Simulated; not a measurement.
Which YAML input does this script hand to the engine? (the Python package of the program (0.2.0))

`libc4n4_vcrelax.py`
```python
"""Relax cell and ions of LiBC4N4."""

import json

import dft as az
from ase import Atoms
from ase.io import write
from ase.neighborlist import neighbor_list
import numpy as np

def edges_and_angles(cell):
    cell = np.asarray(cell)
    a, b, c = np.linalg.norm(cell, axis=1)
    cosines = cell[1] @ cell[2] / (b * c), cell[0] @ cell[2] / (a * c), cell[0] @ cell[1] / (a * b)
    return (a, b, c, *np.degrees(np.arccos(cosines)))


def main() -> None:
    structure = (
        az.Lattice.from_parameters(5.551195, 5.551195, 5.551195, alpha=90.0, beta=90.0, gamma=90.0)
        .atom("Li", [0.5, 0.5, 0.5])
        .atom("B", [0.0, 0.0, 0.0])
        .atom("C", [0.834725, 0.165275, 0.165275])
        .atom("C", [0.165275, 0.165275, 0.834725])
        .atom("C", [0.165275, 0.834725, 0.165275])
        .atom("C", [0.834725, 0.834725, 0.834725])
        .atom("N", [0.713829, 0.286171, 0.286171])
        .atom("N", [0.286171, 0.286171, 0.713829])
        .atom("N", [0.286171, 0.713829, 0.286171])
        .atom("N", [0.713829, 0.713829, 0.713829])
    )

    # part of the cell is held
    calc = (
        structure.calculation()
        .functional("pbe")
        .kpoints(spacing=0.4)
        .occupations("fixed")
        .relax(force_tolerance=0.01, max_steps=40, fix_cell=["a", "angles"])
        .band_table()
    )
    out = calc.run(events_out="events.ndjson")
    with open("events.ndjson") as stream:
        events = [json.loads(line) for line in stream]
    steps = [e["data"] for e in events if e["event"] == "relax_step"]
    report = out.report
    print("step   energy (eV)     max comp. (eV/A)   P (GPa)  SCF")
    for s in steps:
        print(f"{s['step']:4d} {s['lagrangian_ev']:15.5f} {s['allowed_force_max_ev_ang']:12.4f} {s['pressure_gpa']:10.3f} {s['n_scf']:5d}")

    first, last = steps[0], steps[-1]
    symbols = [site.symbol for site in out.lattice.sites]
    print(f"energy gained {first['lagrangian_ev'] - last['lagrangian_ev']:.4f} eV in {len(steps) - 1} steps")
    for label, vectors in (("before", first["cell_ang"]), ("after", out.lattice.cell_ang)):
        print(label, "a b c (A) {:.4f} {:.4f} {:.4f}  angles {:.2f} {:.2f} {:.2f}".format(*edges_and_angles(vectors)), f" V = {abs(np.linalg.det(vectors)):.3f} A^3")
    print("final stress xx yy zz (GPa, compression positive):", np.round(np.diag(report["stress_gpa"]), 3) + 0.0)

    relaxed = Atoms(symbols, positions=[site.position_ang for site in out.lattice.sites], cell=out.lattice.cell_ang, pbc=True)
    write("relaxed.extxyz", relaxed, format="extxyz")

    print("atom   start x y z (A)              end x y z (A)")
    for symbol, a, b in zip(symbols, first["positions_ang"], last["positions_ang"]):
        print(f"{symbol:3s}", " ".join(f"{v:8.4f}" for v in a), "  ", " ".join(f"{v:8.4f}" for v in b))

    final = Atoms(symbols, positions=last["positions_ang"], cell=out.lattice.cell_ang, pbc=True)
    i, j, d = neighbor_list("ijd", final, 4.5)
    print("neighbours within 1.1 times the shortest distance of each atom (A)")
    for atom in range(len(final)):
        near = [m for m in np.argsort(d) if i[m] == atom]
        shell = [m for m in near if d[m] < 1.1 * d[near[0]]]
        print(f"{symbols[atom]}{atom} ({len(shell)}):", ", ".join(f"{symbols[j[m]]} {d[m]:.3f}" for m in shell))

    change = np.array(last["positions_ang"]) @ np.linalg.inv(last["cell_ang"]) - np.array(first["positions_ang"]) @ np.linalg.inv(first["cell_ang"])
    moved = np.linalg.norm(change @ np.array(last["cell_ang"]), axis=1)
    print("displacement within the cell, strain taken out (A):", " ".join(f"{s}:{d:.3f}" for s, d in zip(symbols, moved)))

    n_atoms = len(report["lattice"]["sites"])
    print("F =", round(report["free_energy_ev"], 4), "eV for", n_atoms, "atoms")
    print("E(sigma -> 0) =", round(report["energy_sigma0_ev"], 4), "eV, TS =", round(report["entropy_ts_ev"], 5), "eV")
    print("closed by", report["closed_by"], "after", report["n_iterations"], "iterations")

    print("band  energy (eV)  occupation, at k =", report["kpoints_frac"][0])
    for band, (e, occ) in enumerate(zip(report["eigenvalues_ev"][0], report["occupations"][0]), start=1):
        print(f"{band:4d} {e:12.4f} {occ:9.4f}")

    print(len(report["kpoints_frac"]), "irreducible k-points (fractions, weight)")
    for k, weight in list(zip(report["kpoints_frac"], report["kweights"]))[:12]:
        print("  {:8.4f} {:8.4f} {:8.4f}".format(*k), f"{weight:10.6f}")


if __name__ == "__main__":
    main()
```

`python libc4n4_vcrelax.py` gives:
```text
DeckWarning: basis.ecutwfc = 420 eV, auto-derived from the records' recommended cutoffs: set by Li (normal level)
DeckWarning: crystal.symmetry: narrowed to the stabiliser of the fixed cell quantities (relax.cell.fix) — unitary ops 24 → 8. The narrowing is safe, since a smaller group never makes results wrong: the run goes on under it, on as many k-points as the starting group would need, or more. Excluded: 16 operations that [...]
step   energy (eV)     max comp. (eV/A)   P (GPa)  SCF
   1     -2900.54873       0.2561     -0.620     6
   2     -2900.55303       0.0082     -0.031     5
   3     -2900.55086       0.0079     -0.041     6
energy gained 0.0021 eV in 2 steps
before a b c (A) 5.5512 5.5512 5.5512  angles 90.00 90.00 90.00  V = 171.064 A^3
after a b c (A) 5.5512 5.5435 5.5435  angles 90.00 90.00 90.00  V = 170.593 A^3
final stress xx yy zz (GPa, compression positive): [-0.05  -0.036 -0.036]
atom   start x y z (A)              end x y z (A)
Li    2.7756   2.7756   2.7756      2.7756   2.7718   2.7718
B     0.0000   0.0000   0.0000     -0.0000  -0.0000   0.0000
C     4.6337   0.9175   0.9175      4.6328   0.9177   0.9177
C     0.9175   0.9175   4.6337      0.9184   0.9177   4.6259
C     0.9175   4.6337   0.9175      0.9184   4.6259   0.9177
C     4.6337   4.6337   4.6337      4.6328   4.6259   4.6259
N     3.9626   1.5886   1.5886      3.9632   1.5864   1.5864
N     1.5886   1.5886   3.9626      1.5880   1.5864   3.9571
N     1.5886   3.9626   1.5886      1.5880   3.9571   1.5864
N     3.9626   3.9626   3.9626      3.9632   3.9571   3.9571
neighbours within 1.1 times the shortest distance of each atom (A)
Li0 (4): N 2.054, N 2.054, N 2.054, N 2.054
B1 (4): C 1.590, C 1.590, C 1.590, C 1.590
C2 (1): N 1.159
C3 (1): N 1.159
C4 (1): N 1.159
C5 (1): N 1.159
N6 (1): C 1.159
N7 (1): C 1.159
N8 (1): C 1.159
N9 (1): C 1.159
displacement within the cell, strain taken out (A): Li:0.000 B:0.000 C:0.002 C:0.002 C:0.002 C:0.002 N:0.001 N:0.001 N:0.001 N:0.001
F = -2900.5509 eV for 10 atoms
E(sigma -> 0) = -2900.5509 eV, TS = 0.0 eV
closed by deck_thresholds after 6 iterations
band  energy (eV)  occupation, at k = [0.0, 0.0, 0.0]
   1     -43.5324    2.0000
   2     -17.7565    2.0000
   3     -17.5143    2.0000
   4     -17.5137    2.0000
   5     -17.5137    2.0000
   6     -11.8272    2.0000
   7      -7.5484    2.0000
   8      -7.5437    2.0000
   9      -7.5437    2.0000
  10      -5.1544    2.0000
  11      -4.3274    2.0000
  12      -4.3244    2.0000
  13      -4.3244    2.0000
  14      -4.2494    2.0000
  15      -4.2485    2.0000
  16      -3.2948    2.0000
  17      -3.2927    2.0000
  18      -3.2927    2.0000
  19      -3.1890    2.0000
  20      -3.1876    2.0000
  21      -3.1876    2.0000
  22       3.3162    0.0000
  23       3.3162    0.0000
  24       3.3175    0.0000
  25       3.8060    0.0000
  26       3.8074    0.0000
  27       4.8772    0.0000
  28       6.4170    0.0000
  29       6.4179    0.0000
  30       6.4179    0.0000
  31       9.1469    0.0000
6 irreducible k-points (fractions, weight)
    0.0000   0.0000   0.0000   0.037037
    0.0000   0.0000   0.3333   0.148148
    0.0000   0.3333   0.3333   0.148148
    0.3333   0.0000   0.0000   0.074074
    0.3333   0.0000   0.3333   0.296296
    0.3333   0.3333   0.3333   0.296296
```
(Warnings from the package without file and line, shortened.)

`input.yaml`:
```yaml
crystal:
  lattice:
    a: 5.551195
    b: 5.551195
    c: 5.551195
    alpha: 90.0
    beta: 90.0
    gamma: 90.0
  atoms:
    - { symbol: Li, position: [0.5, 0.5, 0.5] }
    - { symbol: B, position: [0.0, 0.0, 0.0] }
    - { symbol: C, position: [0.834725, 0.165275, 0.165275] }
    - { symbol: C, position: [0.165275, 0.165275, 0.834725] }
    - { symbol: C, position: [0.165275, 0.834725, 0.165275] }
    - { symbol: C, position: [0.834725, 0.834725, 0.834725] }
    - { symbol: "N", position: [0.713829, 0.286171, 0.286171] }
    - { symbol: "N", position: [0.286171, 0.286171, 0.713829] }
    - { symbol: "N", position: [0.286171, 0.713829, 0.286171] }
    - { symbol: "N", position: [0.713829, 0.713829, 0.713829] }
kpoints:
  mp_grid:
    kspacing: 0.4
hamiltonian:
  xc: pbe
scf:
  occupations:
    method: fixed
relax:
  f_tol: 0.01
  max_steps: 40
  cell:
    fix: [a, angles]
output:
  eigenvalues: true
```

Total energies depend on the potentials; only differences at equal settings carry meaning. A total without «per atom» is that of the cell as typed. Part of the cell is held or a pressure is applied, so the end point needn't be the zero-pressure lattice. Under fixed occupations the level called the Fermi level is the highest filled one on the SCF mesh; off the mesh a filled band can lie a little above it. Energies along a relaxation are free energies. Rows at an unchanged volume are solved on a plane-wave basis chosen afresh for that cell, so the energy jumps there and such rows are no steps of the walk. This cell is a computed structure, which may not be the phase found in nature. Gaps and levels are Kohn-Sham values on a finite set of k-points. It ran for 11 s on 1 thread of Arm Neoverse V2, with other jobs on the host, peak memory 0.48 GiB.

(Lines on the test bed's own set-up are left out of the output.)
